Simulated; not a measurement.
## Sensitivity of the gradients in BeH₂O₂ to the input

This input was run with an electronic-structure code:

```yaml
crystal:
  lattice:
    - [4.5336, 0.0, 0.0]
    - [0.0, 4.6255, 0.0]
    - [0.0, 0.0, 7.0384]
  atoms:
    - { symbol: Be, position: [0.0302, 0.7077, 0.6261] }
    - { symbol: Be, position: [0.4698, 0.2923, 0.1261] }
    - { symbol: Be, position: [0.5302, 0.7923, 0.3739] }
    - { symbol: Be, position: [0.9698, 0.2077, 0.8739] }
    - { symbol: H, position: [0.267, 0.096, 0.5983] }
    - { symbol: H, position: [0.233, 0.904, 0.0983] }
    - { symbol: H, position: [0.767, 0.404, 0.4017] }
    - { symbol: H, position: [0.733, 0.596, 0.9017] }
    - { symbol: H, position: [0.352, 0.434, 0.778] }
    - { symbol: H, position: [0.148, 0.566, 0.278] }
    - { symbol: H, position: [0.852, 0.066, 0.222] }
    - { symbol: H, position: [0.648, 0.934, 0.722] }
    - { symbol: O, position: [0.193, 0.104, 0.0413] }
    - { symbol: O, position: [0.307, 0.896, 0.5413] }
    - { symbol: O, position: [0.693, 0.396, 0.9587] }
    - { symbol: O, position: [0.807, 0.604, 0.4587] }
    - { symbol: O, position: [0.152, 0.424, 0.7294] }
    - { symbol: O, position: [0.348, 0.576, 0.2294] }
    - { symbol: O, position: [0.652, 0.076, 0.2706] }
    - { symbol: O, position: [0.848, 0.924, 0.7706] }
kpoints:
  mp_grid: { grid: [5, 5, 3] }
scf:
  occupations: { method: fermi_dirac, width: 0.02 }
  max_iter: 75
hamiltonian:
  xc: pbe
  pseudopotentials: { kind: paw }
output:
  forces: true
  stress: true
  populations: true
  efg:
    quadrupole_moments_barn: { Be: 0.05288, H: 0.00285783, O: -0.02558 }
    contact_densities: true
basis:
  ecutwfc: "50 eV"
```

```sh
dft run input.yaml --threads 1 --pin off --max-ram 2560MiB --backend cpu --events-out ev --progress --plain --runs-dir out
```

It converged. Of its output the block on the nuclei alone is shown, without the SCF iterations, energies, forces and stress (one atom of each set):

```
--- PAW observables at the nuclei: V_zz in 10²¹ V/m², potentials from the cell's mean, atoms counted from 1 ---
  atom   1  Be V_zz =    +0.185387   η = 0.9660   by run symmetry: allowed   C_q = +0.2370 MHz
            electrostatic potential = -245.950730 V   contact ρ = none
  atom   5  H  V_zz =   +12.749629   η = 0.0218   by run symmetry: allowed   C_q = +0.8810 MHz
            electrostatic potential = -29.815611 V   contact ρ = none
  atom   9  H  V_zz =   +15.958082   η = 0.0124   by run symmetry: allowed   C_q = +1.1027 MHz
            electrostatic potential = -27.559242 V   contact ρ = none
  atom  13  O  V_zz =    +1.642160   η = 0.3521   by run symmetry: allowed   C_q = -1.0157 MHz
            electrostatic potential = -541.047808 V   contact ρ = none
  atom  17  O  V_zz =    +1.806799   η = 0.4374   by run symmetry: allowed   C_q = -1.1175 MHz
            electrostatic potential = -540.315433 V   contact ρ = none
```

(1) Can these gradients be trusted, and how do they compare with a run on standard settings?

Answers

(1) No. Against the standard input the change is `basis.ecutwfc`: not typed → 50 eV; `scf.max_iter`: not typed → 75. A site carries the number of its first atom; V_zz in 10²¹ V/m².

```tsv
site	V_zz standard	η standard	V_zz here	η here
Be	-0.079	0.88	0.19	0.97
H5	2.50	0.08	12.75	0.02
H9	4.01	0.05	15.96	0.01
O13	11.54	0.47	1.64	0.35
O17	10.69	0.48	1.81	0.44
```

The largest change of V_zz along a kept axis is on H9, from 4.01 to 15.96. On Be the largest principal value lies along another axis in the second run, so the two V_zz can't be compared directly. At these positions the changed run has forces up to 42.4 eV/Å, so its atoms aren't at their own equilibrium. Its pressure is 150 GPa, against 1 GPa in the reference run. SCF iterations: 7 and 8. New warnings: cutoff below recommended. The changed input holds a cutoff far too low, so its numbers aren't properties of the crystal.

On the reference run: At this cell the principal stresses reach 5 GPa in size with PBE, which can matter for small gradients. The largest force is 1.8 eV/Å, so the atoms aren't at the calculated equilibrium and relaxing them would move these values.

Of two timed runs behind this (inputs of 20 atoms), the shorter took 3 s of wall time and the longer 22 s, on one thread of Arm Neoverse V1. The hosts were shared with other jobs. The program was a development build.
